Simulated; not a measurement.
# LiCrO2: relaxation and properties, part 2 of 3

This session takes LiCrO2 and sets out to relax cell and atoms and compute bands, density of states and charges.

DFT PBE, scalar-relativistic, plane waves, PAW. Earlier steps stand in the parts before.

### 4 Changed: ecutwfc 22.0 Ry, hubbard.sites [{species: Cr, l: d, u_eff: 1.0}], hubbard.double_counting fll

input.yaml

```yaml
crystal:
  lattice:
    - [1.4505, 0.8374465655, 4.8103666667]
    - [-1.4505, 0.8374465655, 4.8103666667]
    - [0.0, -1.6748931309, 4.8103666667]
  atoms:
    - { symbol: Li, position: [0.0, 0.0, 0.0] }
    - { symbol: Cr, position: [0.5, 0.5, 0.5], spin: 2.63 }
    - { symbol: O, position: [0.2416, 0.2416, 0.2416] }
    - { symbol: O, position: [0.7584, 0.7584, 0.7584] }
basis:
  ecutwfc: "22.0 Ry"
kpoints:
  mp_grid: { grid: [12, 12, 12] }
hamiltonian:
  xc: pbe
  hubbard: { sites: [{ species: Cr, l: d, u_eff: 1.0 }], double_counting: fll }
scf:
  occupations: { method: gaussian, width: 0.02 }
output:
  forces: true
  eigenvalues: true
  stress: true
magnetization:
  spin_polarized: true
relax:
  adjacent_minimum: "off"
  f_tol: 0.005
  max_steps: 80
  cell: { stress_tol: 0.05 }
```

The run is started by

```console
$ dft run input.yaml --threads 1 --pin off --max-ram 2560MiB --backend cpu --events-out ev --progress --plain --runs-dir out
```

Log:

```text
Warning: basis.ecutwfc = 299.325248705868 eV is below the records' recommended 420 eV, and the density's cutoff is lower with it unless basis.ecutrho_ratio is high enough to keep the records' density cutoff: compare with a run at a higher cutoff
Warning: RAYON_NUM_THREADS=1 ignored (pool sized by the plan → 1); use --threads N
The last accepted step is kept in <dir> (removed where the run ends without a failure and the disk answers)
basis.fft_grid_basis auto: the FFT boxes are laid along the combinations [[1, 0, -1], [0, 1, -1], [0, 0, 1]] of the cell's own vectors, 2.901, 2.901 and 5.094 Å long. The dense box has 18×18×30 points. Along the cell's own vectors, as sized, it would have 30×30×30, 2.78 times as many. Of the 12 symmetry operations that the crystal satisfies within crystal.symmetry.tolerance (time reversal apart; of a slab, those that keep its plane) the dense box along the cell's own vectors carries 12, and the one as laid loses 8 of those. basis.fft_grid_basis: typed keeps the cell's own vectors: state it where this run's energies or levels are differenced outside the engine with another run's, or held beside a run that keeps those vectors.
Li: projections on atomic orbitals take those of the free atom 1s2 2s1, of charge +0.00 (hamiltonian.pseudopotentials.projection_atoms); the dataset's partial waves leave at most 8.9e-11 of an orbital's norm unspanned inside its sphere
Cr: projections on atomic orbitals take those of the free atom [Ne] 3s2 3p6 3d5 4s1, of charge +0.00 (hamiltonian.pseudopotentials.projection_atoms); the dataset's partial waves leave at most 7.0e-7 of an orbital's norm unspanned inside its sphere
O: projections on atomic orbitals take those of the free atom [He] 2s2 2p4, of charge +0.00 (hamiltonian.pseudopotentials.projection_atoms); the dataset's partial waves leave at most 1.9e-8 of an orbital's norm unspanned inside its sphere
Engine: dft, x86_64-unknown-linux-gnu
Pseudopotentials: kind: paw
Pseudopotential: Li, paw, valence charge 3, recommended cutoff 420 eV (normal), Li.paw
Pseudopotential: Cr, paw, valence charge 14, recommended cutoff 420 eV (normal), Cr.paw
Pseudopotential: O, paw, valence charge 6, recommended cutoff 420 eV (normal), O.paw
Functional definition: PBE
  parameter kappa = 0.804
  parameter beta = 0.06672455060314922
  exchange = pbe_x(kappa = kappa, mu = beta*pi^2/3)
  correlation = pbe_c(beta = beta)
Crystal: 4 atoms, lattice volume = 35.059 Å³
Basis set: ecut = 299.325248705868 eV, 391 PW (Γ), FFT grids on a1−a3, a2−a3, a3, exchange–correlation on 36×36×60 points (8 copies of the dense FFT grid, shifted against one another)
Bands: 20, of which v1, the nominal top of the filled ones, is band 15 counted from 1 (14 counted from 0)
Symmetry: 12 space group operations
Space group: R-3m (ITA 166), of the structure as read, at distance tolerance 3.3e-5 Å
Magnetic group: BNS 166.97 (UNI 1327), of the structure as read, at distance tolerance 3.3e-5 Å
k-points: 189 of 1728
Non-local potential: Li, projectors of the file, l = 0: 3, l = 1: 2, l = 2: 1
Non-local potential: Cr, projectors of the file, l = 0: 3, l = 1: 2, l = 2: 3, l = 3: 1
Non-local potential: O, projectors of the file, l = 0: 2, l = 1: 2, l = 2: 1
PAW form: soft (Blöchl's): semilocal exchange-correlation on the pseudo side does not see the compensation charge
PAW one-centre angular grid: Li, 110 points (default); XC on 64 Gauss nodes
PAW one-centre angular grid: Cr, 590 points (default); XC on 64 Gauss nodes
PAW one-centre angular grid: O, 110 points (default); XC on 64 Gauss nodes
Initial density: superposition of atomic densities (chi_scale 0.1, normalization cell, long waves kept (reshape's long-wave potential 0.10 eV rms))
Starting moments: Σ|m| = 2.63 μB on 1 of 4 sites
Initial wavefunctions: pseudopotential atomic-orbital guess
Functional: x = pbe(κ = 0.804, μ = 0.2195149727645171), c = pbe(β = 0.06672455060314922)
iter 1 solved again at ethr=1.41e-3 eV; its pass at ethr=3.10e-3 eV (dr2=4.09e-1 eV) is discarded
SCF iter   1: F=—  HF=-4717.857957 eV  |F-HF|=—  |Δ(HF+E_count)|=         —  Δρ=7.19e-2 (↑7.19e-2 ↓4.22e-2)  dr2=4.09e-1  dr2_m=8.28e-1  M=3.000 μB ∫|m|=3.082 μB  β_m=1.00  ethr=1.41e-3  ⟨swp⟩=1.0  Hψ=39162  notcnv=0
preconditioner: auto → none  [insulator: Δε(μ)=0.458 eV  Ē_g=11.719 eV  σ=0.020 eV  W_gap=1.00  n_scr=10 (ndim 8)  ℏωp=27.3 eV  f_vac=0.000  D(μ)=0.00/eV (n_scr^D=0)  ε∞_Penn≈6.4]
SCF iter   2: F=—  HF=-4718.253983 eV  |F-HF|=—  |Δ(HF+E_count)|=   3.96e-1  Δρ=2.20e-2 (↑2.20e-2 ↓1.80e-2)  dr2=2.27e-1  dr2_m=5.89e-3  M=3.000 μB ∫|m|=3.071 μB  β_m=1.00  ethr=1.41e-3  ⟨swp⟩=2.7  Hψ=15217  notcnv=0
SCF iter   3: F=—  HF=-4718.464892 eV  |F-HF|=—  |Δ(HF+E_count)|=   2.11e-1  Δρ=1.58e-2 (↑1.58e-2 ↓1.40e-2)  dr2=8.47e-2  dr2_m=1.27e-3  M=3.000 μB ∫|m|=3.066 μB  β_m=1.00  ethr=7.84e-4  ⟨swp⟩=2.0  Hψ=10688  notcnv=0  defer=1
SCF iter   4: F=—  HF=-4718.600297 eV  |F-HF|=—  |Δ(HF+E_count)|=   1.35e-1  Δρ=2.75e-3 (↑2.39e-3 ↓2.75e-3)  dr2=6.62e-3  dr2_m=5.69e-5  M=3.000 μB ∫|m|=3.060 μB  β_m=0.30  ethr=2.92e-4  ⟨swp⟩=2.0  Hψ=15918  notcnv=0  defer=3
SCF iter   5: F=—  HF=-4718.654654 eV  |F-HF|=—  |Δ(HF+E_count)|=   5.44e-2  Δρ=2.54e-3 (↑2.54e-3 ↓1.34e-3)  dr2=4.96e-3  dr2_m=1.68e-4  M=3.000 μB ∫|m|=3.054 μB  β_m=0.30  ethr=2.28e-5  ⟨swp⟩=2.4  Hψ=12833  notcnv=0  defer=5
SCF iter   6: F=—  HF=-4718.682270 eV  |F-HF|=—  |Δ(HF+E_count)|=   2.76e-2  Δρ=7.94e-4 (↑7.94e-4 ↓5.97e-4)  dr2=5.41e-5  dr2_m=1.23e-4  M=3.000 μB ∫|m|=3.052 μB  β_m=0.30  ethr=1.71e-5  ⟨swp⟩=2.7  Hψ=12753  notcnv=0  defer=15
SCF iter   7: F=—  HF=-4718.696557 eV  |F-HF|=—  |Δ(HF+E_count)|=   1.43e-2  Δρ=6.55e-4 (↑6.55e-4 ↓5.84e-4)  dr2=6.25e-6  dr2_m=1.18e-4  M=3.000 μB ∫|m|=3.049 μB  β_m=0.30  ethr=1.87e-7  ⟨swp⟩=2.1  Hψ=14028  notcnv=0  defer=15
Mixer restart at iter 7: flushing history
spin-set hold released at iteration 7 (site moments contracting): the magnetisation degrees of freedom join the quasi-Newton model from the next iteration; the mixer history was flushed
SCF iter   8: F=—  HF=-4718.703871 eV  |F-HF|=—  |Δ(HF+E_count)|=   7.31e-3  Δρ=7.45e-4 (↑7.45e-4 ↓4.52e-4)  dr2=5.00e-5  dr2_m=1.09e-4  M=3.000 μB ∫|m|=3.046 μB  β_m=0.65  ethr=2.15e-8  ⟨swp⟩=2.3  Hψ=13911  notcnv=0  defer=15
SCF iter   9: F=—  HF=-4718.711956 eV  |F-HF|=—  |Δ(HF+E_count)|=   8.08e-3  Δρ=1.32e-3 (↑1.10e-3 ↓1.32e-3)  dr2=2.09e-3  dr2_m=2.56e-5  M=3.000 μB ∫|m|=3.040 μB  β_m=0.46  ethr=2.15e-8  ⟨swp⟩=3.4  Hψ=18126  notcnv=0  defer=16
SCF iter  10: F=—  HF=-4718.711564 eV  |F-HF|=—  |Δ(HF+E_count)|=   3.91e-4  Δρ=4.17e-4 (↑4.17e-4 ↓2.36e-4)  dr2=1.50e-5  dr2_m=3.35e-5  M=3.000 μB ∫|m|=3.039 μB  β_m=0.73  ethr=2.15e-8  ⟨swp⟩=3.0  Hψ=17366  notcnv=0  defer=16
SCF iter  11: F=—  HF=-4718.711591 eV  |F-HF|=—  |Δ(HF+E_count)|=   2.64e-5  Δρ=1.98e-4 (↑1.98e-4 ↓1.11e-4)  dr2=2.95e-6  dr2_m=7.64e-6  M=3.000 μB ∫|m|=3.038 μB  β_m=0.86  ethr=2.15e-8  ⟨swp⟩=2.0  Hψ=13069  notcnv=0  defer=16
SCF iter  12: F=—  HF=-4718.711597 eV  |F-HF|=—  |Δ(HF+E_count)|=   5.85e-6  Δρ=2.21e-5 (↑1.61e-5 ↓2.21e-5)  dr2=1.56e-7  dr2_m=7.63e-8  M=3.000 μB ∫|m|=3.037 μB  β_m=0.90  ethr=1.02e-8  ⟨swp⟩=2.4  Hψ=12520  notcnv=0  defer=16
SCF iter  13: F=—  HF=-4718.711597 eV  |F-HF|=—  |Δ(HF+E_count)|=   3.99e-8  Δρ=1.49e-5 (↑1.49e-5 ↓1.09e-5)  dr2=1.84e-7  dr2_m=2.38e-9  M=3.000 μB ∫|m|=3.037 μB  β_m=0.70  ethr=3.45e-10  ⟨swp⟩=5.1  Hψ=30065  notcnv=0
iter 14 did not close the SCF: its close was put off until two iterations running show no level that it waits for move by more than its bar (scf_convergence_deferred on its scf_iter line)
SCF iter  14: F=-4718.711597 eV  HF=-4718.711597 eV  |F-HF|=3.52e-10  |Δ(HF+E_count)|=   6.54e-8  Δρ=1.86e-6 (↑1.86e-6 ↓8.14e-7)  dr2=8.06e-10  dr2_m=3.48e-10  M=3.000 μB ∫|m|=3.037 μB  β_m=0.77  ethr=3.45e-10  ⟨swp⟩=2.0  Hψ=24630  notcnv=0
SCF iter  15: F=-4718.711597 eV  HF=-4718.711597 eV  |F-HF|=4.55e-11  |Δ(HF+E_count)|=  1.14e-10  Δρ=3.60e-7 (↑3.60e-7 ↓3.40e-7)  dr2=8.63e-11  dr2_m=3.26e-11  M=3.000 μB ∫|m|=3.037 μB  ethr=2.78e-12  ⟨swp⟩=1.0  Hψ=21342  notcnv=0
SCF 1 converged in 15 iterations: F = -4718.711597 eV  dr2 = 8.63e-11
relax step   1: F+E_penalty+E_count = -4718.71159653 eV  Δ(F+E_penalty+E_count) = +0.000e0 eV  max|allowed force component| = 3.845e-2 eV/Å  Δτ_max = 0.0000 Å  P = +4.126 GPa  Ω = 35.059 Å³  (15 SCF iters, dr2 threshold 1.00e-7 eV, accepted)
[... from here on, the SCF cycles and remarks between the steps are left out ...]
relax step   2: F+E_penalty+E_count = -4718.61168682 eV  Δ(F+E_penalty+E_count) = +9.991e-2 eV  max|allowed force component| = 9.289e-3 eV/Å  Δτ_max = 0.0076 Å  P = -1.156 GPa  Ω = 35.529 Å³  energy of the carried Pulay correction = -1.046e-1 eV  (7 SCF iters, dr2 threshold 4.00e-7 eV, accepted)
relax step   3: F+E_penalty+E_count = -4718.61696451 eV  Δ(F+E_penalty+E_count) = -5.278e-3 eV  max|allowed force component| = 2.181e-3 eV/Å  Δτ_max = 0.0015 Å  P = -0.497 GPa  Ω = 35.525 Å³  energy of the carried Pulay correction = -1.037e-1 eV  (6 SCF iters, dr2 threshold 4.00e-7 eV, accepted)
relax step   4: F+E_penalty+E_count = -4718.63093456 eV  Δ(F+E_penalty+E_count) = -1.397e-2 eV  max|allowed force component| = 2.889e-3 eV/Å  Δτ_max = 0.0012 Å  P = +0.040 GPa  Ω = 35.462 Å³  energy of the carried Pulay correction = -8.987e-2 eV  (5 SCF iters, dr2 threshold 4.00e-7 eV, accepted)
relax step   5: F+E_penalty+E_count = -4718.72951956 eV  Δ(F+E_penalty+E_count) = -9.858e-2 eV  max|allowed force component| = 1.948e-2 eV/Å  Δτ_max = 0.0000 Å  P = +2.324 GPa  Ω = 35.462 Å³  stress off target by 2.99e0 GPa  SCF on the basis re-selected at this cell (its energy is not comparable with the rows above)  (8 SCF iters)
relax step   6: F+E_penalty+E_count = -4718.68498593 eV  Δ(F+E_penalty+E_count) = +4.453e-2 eV  max|allowed force component| = 5.876e-4 eV/Å  Δτ_max = 0.0021 Å  P = +0.686 GPa  Ω = 35.675 Å³  energy of the carried Pulay correction = -4.708e-2 eV  (6 SCF iters, dr2 threshold 4.00e-7 eV, accepted)
relax step   7: F+E_penalty+E_count = -4718.66529732 eV  Δ(F+E_penalty+E_count) = +1.969e-2 eV  max|allowed force component| = 2.658e-3 eV/Å  Δτ_max = 0.0013 Å  P = +0.094 GPa  Ω = 35.764 Å³  energy of the carried Pulay correction = -6.699e-2 eV  (5 SCF iters, dr2 threshold 4.00e-7 eV, accepted)
relax step   8: F+E_penalty+E_count = -4718.66146908 eV  Δ(F+E_penalty+E_count) = +3.828e-3 eV  max|allowed force component| = 1.849e-3 eV/Å  Δτ_max = 0.0003 Å  P = -0.008 GPa  Ω = 35.781 Å³  energy of the carried Pulay correction = -7.083e-2 eV  (4 SCF iters, dr2 threshold 2.51e-8 eV, accepted)
relax step   9: F+E_penalty+E_count = -4718.73198553 eV  Δ(F+E_penalty+E_count) = -7.052e-2 eV  max|allowed force component| = 1.375e-2 eV/Å  Δτ_max = 0.0000 Å  P = +0.906 GPa  Ω = 35.781 Å³  stress off target by 1.16e0 GPa  SCF on the basis re-selected at this cell (its energy is not comparable with the rows above)  (8 SCF iters)
relax step  10: F+E_penalty+E_count = -4718.70211485 eV  Δ(F+E_penalty+E_count) = +2.987e-2 eV  max|allowed force component| = 3.090e-3 eV/Å  Δτ_max = 0.0012 Å  P = +0.035 GPa  Ω = 35.919 Å³  energy of the carried Pulay correction = -3.033e-2 eV  (6 SCF iters, dr2 threshold 4.00e-7 eV, accepted)
relax step  11: F+E_penalty+E_count = -4718.70036223 eV  Δ(F+E_penalty+E_count) = +1.753e-3 eV  max|allowed force component| = 2.205e-3 eV/Å  Δτ_max = 0.0004 Å  P = +0.007 GPa  Ω = 35.927 Å³  energy of the carried Pulay correction = -3.209e-2 eV  (4 SCF iters, dr2 threshold 2.16e-8 eV, accepted)
relax step  12: F+E_penalty+E_count = -4718.73270076 eV  Δ(F+E_penalty+E_count) = -3.234e-2 eV  max|allowed force component| = 8.334e-3 eV/Å  Δτ_max = 0.0000 Å  P = +0.292 GPa  Ω = 35.927 Å³  stress off target by 3.93e-1 GPa  SCF on the basis re-selected at this cell (its energy is not comparable with the rows above)  (7 SCF iters)
relax step  13: F+E_penalty+E_count = -4718.72303666 eV  Δ(F+E_penalty+E_count) = +9.664e-3 eV  max|allowed force component| = 8.829e-4 eV/Å  Δτ_max = 0.0001 Å  P = -0.019 GPa  Ω = 35.971 Å³  energy of the carried Pulay correction = -9.715e-3 eV  (5 SCF iters, dr2 threshold 3.87e-7 eV, accepted)
relax step  14: F+E_penalty+E_count = -4718.73446132 eV  Δ(F+E_penalty+E_count) = -1.142e-2 eV  max|allowed force component| = 1.834e-3 eV/Å  Δτ_max = 0.0000 Å  P = +0.070 GPa  Ω = 35.971 Å³  stress off target by 1.10e-1 GPa  SCF on the basis re-selected at this cell (its energy is not comparable with the rows above)  (7 SCF iters)
relax step  15: F+E_penalty+E_count = -4718.73234753 eV  Δ(F+E_penalty+E_count) = +2.114e-3 eV  max|allowed force component| = 6.539e-6 eV/Å  Δτ_max = 0.0000 Å  P = -0.001 GPa  Ω = 35.981 Å³  energy of the carried Pulay correction = -2.118e-3 eV  (3 SCF iters, dr2 threshold 3.01e-8 eV, accepted)
relax step  16: F+E_penalty+E_count = -4718.73350019 eV  Δ(F+E_penalty+E_count) = -1.153e-3 eV  max|allowed force component| = 5.455e-4 eV/Å  Δτ_max = 0.0000 Å  P = +0.017 GPa  Ω = 35.981 Å³  stress off target by 3.50e-2 GPa  SCF on the basis re-selected at this cell (its energy is not comparable with the rows above)  (6 SCF iters)
basis re-selected at this cell: Δ(F+E_penalty+E_count) = -1.153e-3 eV, ΔP = +0.019 GPa vs the last step (what re-selecting the basis moved, of the pressure what is left beyond the Pulay correction that the steps carried, after the strain that the cell walked since its last selection, with what the two solves' SCF thresholds leave and, on support functions, any second-order correction that the steps lacked; it is no measure of the basis error at this ecutwfc). This SCF's stress stands 3.50e-2 GPa from its target on what of the cell is left free (relax.cell.stress_tol is 5.00e-2 GPa) and its largest allowed force component is 5.46e-4 eV/Å (relax.f_tol is 5.00e-3 eV/Å): within both
SCF converged after 6 iterations
Magnetization: 3.0000 μB (16.0000 up, 13.0000 down)
Absolute magnetization: 3.0499 μB (∫|ρ↑−ρ↓|, with the PAW one-centre terms)
Spin contamination: 0.0198 ħ² per cell (⟨S²⟩ above its minimum at these occupations)
Per-site moments (μB) at R_I (Å): [(-0.0022622969772013606, 0.8910198821345843), (2.4392442761641386, 0.8271370758004227), (0.023245555896085977, 0.8271370758004235), (0.023245555896086047, 0.8271370758004227)]
Free energy (F): -4718.733500 eV
Harris-Foulkes:  -4718.733500 eV  (|F-HF|=3.64e-12)
Internal energy: -4718.733500 eV  (E = F + TS)
E sigma→0 (E₀):  -4718.733500 eV
Fermi energy:    10.906866 eV
--- Per-component energies (eV) ---
  E_band       = -325.110311
  E_kinetic    = 721.906994
  E_local      = -2623.789051  (includes V_loc(G=0)·N_el)
  E_nonlocal   = 141.620708
  E_hartree    = 1074.325573
  E_xc         = -300.032513
  E_vxc        = -382.913699  (∫ρ·V_xc dr)
  E_hubbard    = 0.564520  (on-site DFT+U / exact-exchange correction)
  E_vhub       = -1.098789  (the Hubbard potential's part of the band-sum identity)
  E_paw        = -1534.967520  (= ΣΔE_a)
  E_vpaw       = -329.510418  (= ΣTr[D̂ρ^β])
  E_aug_tail   = 0.023002  (compensation charges beyond the density's cutoff)
  E_ewald      = -2198.385214
  E_smearing   = -0.000000  (= −TS)
  E_closure    = -0.000000  (closes the sum)
  Σ components = -4718.733500   (vs F -4718.733500, Δ=0.00e0)
--- Forces (eV/Å), atoms counted from 1 ---
  atom   1  Li     0.00000000    -0.00000000    -0.00000000
  atom   2  Cr    -0.00000000    -0.00000000     0.00000000
  atom   3  O      0.00000000     0.00000000     0.00054552
  atom   4  O     -0.00000000    -0.00000000    -0.00054552
  max |Σ_I F_I| component: 9.25e-18 eV/Å
--- Stress (GPa, compression-positive) ---
        0.035020       0.000000      -0.000000
        0.000000       0.035020      -0.000000
       -0.000000      -0.000000      -0.017876
  P = ⅓ Tr σ = 0.0174 GPa (0.174 kbar)
--- Band table (eV; the first three rows and the last of 378) ---
  k-point 0 ↑: bands = ["-62.8555", "-34.8370", "-34.1728", "-34.0798", "-34.0798", "-9.4561", "-7.9943", "3.2544", "5.1315", "5.1315", "7.9011", "8.0327", "8.0327", "8.6348", "8.6348", "9.7897", "13.0926", "13.0926", "14.8030", "16.9791"]
  k-point 1 ↑: bands = ["-62.8537", "-34.8363", "-34.1729", "-34.0995", "-34.0861", "-9.3837", "-7.9977", "3.3392", "4.9731", "5.1713", "7.4090", "7.6636", "7.9508", "8.8380", "8.9252", "9.8000", "12.7934", "13.0026", "15.1083", "17.3886"]
  k-point 2 ↑: bands = ["-62.8490", "-34.8328", "-34.1688", "-34.1370", "-34.0967", "-9.1816", "-8.0070", "3.6170", "4.6739", "5.3142", "6.4140", "7.1748", "7.9330", "8.9527", "9.2523", "9.8419", "12.4514", "12.9206", "15.8953", "18.2988"]
  k-point 188 ↓: bands = ["-59.8681", "-34.8415", "-31.2190", "-31.1736", "-31.1736", "-9.1934", "-8.1338", "5.0526", "5.8134", "5.8134", "6.4380", "7.9638", "7.9638", "12.5211", "12.5211", "13.1738", "14.4226", "14.4226", "16.7159", "17.5275"]
Occupation matrices written to <dir>
--- Relaxed structure (11 steps of the walk, 11 accepted, 5 SCFs on fresh bases) ---
  F+E_penalty+E_count = -4718.73350019 eV   max|allowed force component| = 5.455e-4 eV/Å   (the final SCF, on the basis selected at the relaxed cell)
  cell:  # Å, volume = 35.9810 Å³
    - [1.4708250813520078, 0.8491812566660705, 4.8013230438278605]
    - [-1.4708250813520078, 0.8491812566660705, 4.8013230438278605]
    - [-5.073495985418449e-34, -1.6983625132822349, 4.801323043836688]
  atoms:
    - { symbol: Li, position: [-2.242147763124533e-20, -2.2421477631245368e-20, -2.2421477632209065e-20] }
    - { symbol: Cr, position: [0.5, 0.5, 0.5000000000000001] }
    - { symbol: O, position: [0.24067270298785112, 0.24067270298785112, 0.24067270298785118] }
    - { symbol: O, position: [0.7593272970121491, 0.7593272970121491, 0.7593272970121492] }
```

Wall time 3 min (1 thread of Intel Xeon Platinum 8375C at 2.90GHz (Ice Lake), shared host); peak memory 0.54 GiB.

| run | ending | energy change | pressure (GPa) | gap (eV) | abs. moment (μB) | force (eV/Å) | cycles | time |
| --- | --- | --- | --- | --- | --- | --- | --- | --- |
| step 3 | converged | 0 | 0.0 | 1.15 | 3.03 | 0.00 | - | 100 s |
| variant | converged | +453.7 meV/atom (U changed: no physical gain or loss) | 0.0 | 1.82 | 3.05 | 0.00 | - | 3 min |

Changing the cutoff and Hubbard U moves the energy by +453.7 meV/atom, and the gap on the mesh goes from 1.15 to 1.82 eV. The U term adds an energy of its own, so the shift says nothing about which run is better. The log warns that the cutoff is under what these potentials recommend, so the shift holds truncation error.

(Part 2 of 3 ends here.)
